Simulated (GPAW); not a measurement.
HgTe (Coloradoite):

```
Hg Te
1.0
     0.00000    3.21450    3.21450
     3.21450    0.00000    3.21450
     3.21450    3.21450    0.00000
Hg Te
1 1
Direct
  0.00000 0.00000 0.00000
  0.75000 0.75000 0.75000
```

```yaml
Program: GPAW 26.7.0
Task: relaxation of cell and atoms
Functional: PBE
Dispersion: D4
Potentials_or_basis: GPAW PAW data sets (gpaw-data 1.2.1)
Cutoff: 600 eV
Basis: pw
k_mesh: 7 × 7 × 7
Occupations: fermi-dirac, width 0.05 eV
Spin: no spin polarisation
```

At the start: pressure 2.4 GPa; volume 33.22 Å³/atom.

Question: Where does the relaxation end?

Answer: Over 13 steps the energy falls by 12.8 meV/atom and the volume is 34.99 Å³/atom (+5.3 %); space group F-43m (No. 216, to 0.05 Å).

Step by step:
```tsv
step	energy change (eV)	largest force (eV/Å)	pressure (GPa)	volume (Å³)
1	0.0000	0.0000	2.40	66.43
2	-0.0069	0.0000	2.02	66.93
3	-0.0168	0.0000	1.34	67.86
4	-0.0241	0.0000	0.53	69.10
5	-0.0252	0.0000	-0.28	70.48
6	-0.0252	0.0000	-0.27	70.46
7	-0.0253	0.0000	-0.26	70.43
8	-0.0253	0.0000	-0.23	70.38
9	-0.0254	0.0000	-0.20	70.32
10	-0.0255	0.0000	-0.16	70.25
11	-0.0256	0.0000	-0.11	70.17
12	-0.0256	0.0000	-0.06	70.08
13	-0.0256	0.0000	0.00	69.98
```

Final structure:
```
Hg Te
1.0
     0.00000    3.27078    3.27078
     3.27078    0.00000    3.27078
     3.27078    3.27078    0.00000
Hg Te
1 1
Cartesian
  0.0000 0.0000 0.0000
  4.9062 4.9062 4.9062
```

Caveat: the real-space grid changes only in steps as the cell moves; pairwise dispersion overbinds metals, which lowers pressure and volume.

Time and hardware: the PBE+D4 cell relaxation behind this (2 atoms in its input) needed 5.2 min of wall time on one thread of Arm Neoverse V2. The host was shared with other jobs.
